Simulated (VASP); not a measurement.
Crystal: ZnPt.

```
Pt Zn
1.0
     2.86400    0.00000    0.00000
     0.00000    2.86400    0.00000
     0.00000    0.00000    3.51000
Pt Zn
1 1
Direct
  0.00000 0.00000 0.00000
  0.50000 0.50000 0.50000
```

Program: VASP 6.6.1. Alike in all runs: task band structure; potentials or basis VASP PAW PBE potentials, release 64 (Pt, Zn); no spin polarisation; cell as given; k mesh 9 × 9 × 8; cutoff (eV) 520; smearing fermi-dirac 0.05 eV.

Question: Order these runs on this cell by their pressure, lowest first.
A. level TPSS; further INCAR settings ALGO = Normal; EDIFF = 1e-07
B. level BLYP; further INCAR settings ALGO = Fast; EDIFF = 1e-07
C. level SCAN; further INCAR settings ALGO = Normal; EDIFF = 1e-07
D. level PBEsol; further INCAR settings ALGO = Fast; EDIFF = 1e-07
E. level PW91; further INCAR settings ALGO = Fast; EDIFF = 1e-07

Answer: C (-8.6 GPa), D (-5.4 GPa), A (-2.5 GPa), E (4.0 GPa), B (14.0 GPa).

Caveats: the PAW data sets were made with another functional, which shifts forces and pressure a little.

Runs at the PBE level aren't shown here.

Wall-clock times with 2 atoms in the input: PBEsol band structure, 2 min; PW91 band structure, 2.2 min; BLYP band structure, 2.4 min; TPSS band structure, 9.1 min; SCAN band structure, 9.4 min. They ran on one MPI rank of AMD EPYC 7571. This isn't a like-for-like benchmark. The hosts were shared with other jobs, which can slow a run.
